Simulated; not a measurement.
**Calculated with an electronic-structure code: HfGeTe, settings compared**

The command:

```bash
dft run input.yaml --threads 1 --pin off --max-ram 2560MiB --backend cpu --events-out ev --progress --plain --runs-dir out
```

input.yaml:

```yaml
crystal:
  lattice:
    - [3.923383, 0.0, 0.0]
    - [0.0, 3.923383, 0.0]
    - [0.0, 0.0, 8.617249]
  atoms:
    - { symbol: Hf, position: [0.0, 0.5, 0.241] }
    - { symbol: Hf, position: [0.5, 0.0, 0.759] }
    - { symbol: Te, position: [0.0, 0.5, 0.62] }
    - { symbol: Te, position: [0.5, 0.0, 0.38] }
    - { symbol: Ge, position: [0.0, 0.0, 0.0] }
    - { symbol: Ge, position: [0.5, 0.5, 0.0] }
  symmetry: { tolerance: 0.0003 }
kpoints:
  mp_grid: { grid: [5, 5, 2], shift: [0, 0, 0] }
magnetization:
  spin_polarized: false
scf:
  occupations: { method: fermi_dirac }
hamiltonian:
  pseudopotentials: { kind: paw }
  xc: r2scan
basis:
  ecutwfc: 500
output:
  forces: true
  stress: true
  eigenvalues: true
  write_density: true
  write_potential: true
  elf: true
  volumetric_format: npy
```

Origin of the cell: a database entry, scaled a little.

The smearing width isn't typed, so it takes its default of 0.1 eV.

Output of this run (shortened):

```
Pseudopotentials: kind: paw
Pseudopotential: Hf, paw, valence charge 26, recommended cutoff 500 eV (meta_gga), Hf.paw
Pseudopotential: Te, paw, valence charge 16, recommended cutoff 500 eV (meta_gga), Te.paw
Pseudopotential: Ge, paw, valence charge 14, recommended cutoff 500 eV (meta_gga), Ge.paw
Functional definition: r2SCAN
  exchange = r2scan_x(k0 = k0, k1 = k1, a1 = a1)
  correlation = r2scan_c
Crystal: 6 atoms, lattice volume = 132.645 Å³
Basis set: ecut = 500 eV, 3399 PW (Γ), exchange–correlation on 120×120×256 points (64 copies of the dense FFT grid, shifted against one another)
Bands: 68, of which v1, the nominal top of the filled ones, is band 56 counted from 1 (55 counted from 0)
Symmetry: 16 space group operations
[… 11 lines left out …]
Initial density: superposition of atomic densities (neutral atoms: chi_scale 0, normalization atom), corrected by the library's trained network
Functional: x = r2scan, c = r2scan; τ floored in thin density (d = 2e-4 eV/Å³)
SCF iter   1: F=—  HF=-54065.769058 eV  Δρ=6.73e-3  dr2=3.57e-2  dr2_τ=7.07e-2  defer=1
SCF iter   2: F=—  HF=-54065.851464 eV  Δρ=3.92e-3  dr2=2.70e-2  dr2_τ=1.70e-3  defer=14
SCF iter   3: F=—  HF=-54065.851835 eV  Δρ=2.81e-3  dr2=1.17e-2  dr2_τ=4.08e-4  defer=14
SCF iter   4: F=—  HF=-54065.854586 eV  Δρ=5.76e-4  dr2=3.76e-4  dr2_τ=2.99e-5  defer=14
SCF iter   5: F=—  HF=-54065.854206 eV  Δρ=2.75e-4  dr2=1.09e-4  dr2_τ=2.74e-6  defer=14
SCF iter   6: F=—  HF=-54065.854254 eV  Δρ=1.43e-4  dr2=4.27e-5  dr2_τ=1.82e-6  defer=14
SCF iter   7: F=—  HF=-54065.854257 eV  Δρ=3.71e-5  dr2=3.28e-6  dr2_τ=5.95e-8  defer=14
SCF iter   8: F=—  HF=-54065.854258 eV  Δρ=1.37e-5  dr2=5.94e-7  dr2_τ=1.48e-8  defer=14
SCF iter   9: F=-54065.854258 eV  HF=-54065.854258 eV  Δρ=3.53e-6  dr2=3.69e-8  dr2_τ=2.26e-9
SCF 1 converged in 9 iterations: F = -54065.854258 eV  dr2 = 3.69e-8
SCF converged after 9 iterations
Free energy (F): -54065.854258 eV
Harris-Foulkes:  -54065.854258 eV  (|F-HF|=1.91e-8)
Internal energy: -54065.797994 eV  (E = F + TS)
E sigma→0 (E₀):  -54065.826126 eV
Entropy (-TS):   -0.056264 eV (-9.377 meV/atom)
Fermi energy:    15.116181 eV
--- Per-component energies (eV) ---
  E_band       = -742.017617
  E_kinetic    = 1427.602379
  E_local      = -17803.230483  (includes V_loc(G=0)·N_el)
  E_nonlocal   = -2280.567460
  E_hartree    = 8695.670531
  E_xc         = -935.555768
  E_vxc        = -945.520272  (∫ρ·V_xc dr)
  E_paw        = -27340.903258  (= ΣΔE_a)
  E_vpaw       = 1418.793306  (= ΣTr[D̂ρ^β])
  E_aug_tail   = -0.000039  (compensation charges beyond the density's cutoff)
  E_vtau       = 49.562602  (kinetic-family band-sum trace: ∫τ·v_τ [+ j·A + Jᵃ·Aᵃ] dr)
  E_ewald      = -15827.855118
  E_core_change = -0.958777  (= ΣΔE_core)
  E_smearing   = -0.056264  (= −TS)
  Σ components = -54065.854258   (vs F -54065.854258, Δ=0.00e0)
--- Forces (eV/Å), atoms counted from 1 ---
  atom   1  Hf     0.000000     0.000000     0.481712
  atom   2  Hf     0.000000     0.000000    -0.481712
  atom   3  Te     0.000000     0.000000     0.428585
  atom   4  Te     0.000000     0.000000    -0.428585
  atom   5  Ge     0.000000     0.000000     0.000000
  atom   6  Ge    -0.000000     0.000000     0.000000
  max |Σ_I F_I| component: 0.00e0 eV/Å
--- Stress (GPa, compression-positive) ---
       -3.368002       0.000000       0.000000
        0.000000      -3.368002       0.000000
        0.000000       0.000000      -1.386186
  P = ⅓ Tr σ = -2.7074 GPa (-27.074 kbar)
```

The same input was run again with these changes:

1. `scf.initial_density.chi_scale` default → 0.0; `crystal.symmetry` { tolerance: 0.0003 } → { detect: false }
2. `kpoints.mp_grid.shift` [0, 0, 0] → [0.5, 0.5, 0.5]
3. `basis.ecutrho_ratio` default → 8; `basis.ecutwfc` 500 → "400 eV"
4. `hamiltonian.hubbard` default → { sites: [{ species: Hf, l: d, u_eff: -5.0 }] }; `scf.max_iter` default → 60

```json
{"run": "base", "end": "converged", "SCF iterations": "9", "P (GPa)": "-2.71", "max force component (eV/Å)": "0.482", "moment (μB)": "–", "ΔE(σ→0) (meV/atom)": "0"}
{"run": "1", "end": "converged", "SCF iterations": "13", "P (GPa)": "-2.71", "max force component (eV/Å)": "0.482", "moment (μB)": "–", "ΔE(σ→0) (meV/atom)": "0.00"}
{"run": "2", "end": "converged", "SCF iterations": "8", "P (GPa)": "-2.67", "max force component (eV/Å)": "0.447", "moment (μB)": "–", "ΔE(σ→0) (meV/atom)": "0.09"}
{"run": "3", "end": "converged", "SCF iterations": "9", "P (GPa)": "-2.71", "max force component (eV/Å)": "0.481", "moment (μB)": "–", "ΔE(σ→0) (meV/atom)": "2.06"}
{"run": "4", "end": "converged", "SCF iterations": "13", "P (GPa)": "-6.38", "max force component (eV/Å)": "0.604", "moment (μB)": "–", "ΔE(σ→0) (meV/atom)": "–"}
```

Energies are compared only where functional, datasets, charge and starting cell are the same.

Not properties of the system: run 4 (a negative U).

Caveats of the base run: no moments, though an odd count or open d shells may carry them; no spin-orbit coupling, though heavy elements are present; the k mesh is coarse if the cell is a metal.

Run 3: the cutoff lies below the datasets' advice.

The base run ran for 11 s of wall time on 1 CPU thread(s) of a shared host, from the program's own first density.
